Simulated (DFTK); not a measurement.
TiGa under changes of volume

One of the cells (15.451 Å³/atom); the others are scaled copies at fixed shape and fractional positions:

```xyz
2
Lattice="2.7960 0.0000 0.0000 0.0000 2.7960 0.0000 0.0000 0.0000 3.9529" Properties=species:S:1:pos:R:3 pbc="T T T"
Ga    0.0000    0.0000    0.0000
Ti    1.3980    1.3980    1.9764
```

The cell comes from a database or a generator and needn't be the stable form of this composition.

| Item | Value |
| --- | --- |
| Program | DFTK 0.8.2 |
| Functional | PBE |
| Potentials or basis | dojo.nc.sr.pbe.v0_4_1.standard.upf (PBE) |
| Cutoff | 1143 eV |
| k mesh | 9 × 9 × 7 |
| Occupations | fermi-dirac, width 0.05 eV |
| Spin | no spin polarisation |

```csv
volume (Å³/atom),energy over the lowest point (meV/atom),pressure (GPa)
14.524,?,?
14.833,22.43,8.1
15.142,9.64,5.2
15.451,2.34,2.4
15.760,0.00,0.0
16.069,2.12,-2.2
16.378,8.28,-4.1
```

Problem. What does the run at 14.524 Å³/atom give?

Solution. Energy over the lowest point 41.31 meV/atom; pressure 11.5 GPa.

Worked out: A Birch-Murnaghan fit of order 3 (a polynomial in V^(-2/3)) to the other rows has its minimum at 15.76 Å³/atom with B0 = V·E''(V) = 118 GPa and B' = 4.2 at fixed shape and positions, which overstates the stiffness. It gives 41.32 meV/atom at 14.524 Å³/atom, against the run's 41.31, and -dE/dV = 11.5 GPa, against 11.5.

Energies are extrapolated to zero smearing.

Time and hardware: 7 timed runs behind this (PBE single point; inputs of 2 atoms) needed 76 to 78 s of wall time each (median 76 s), on one thread of Intel Xeon Platinum 8488C (Sapphire Rapids). Launch command: `julia --threads=1 run.jl`. The hosts were shared, so the times are rough.
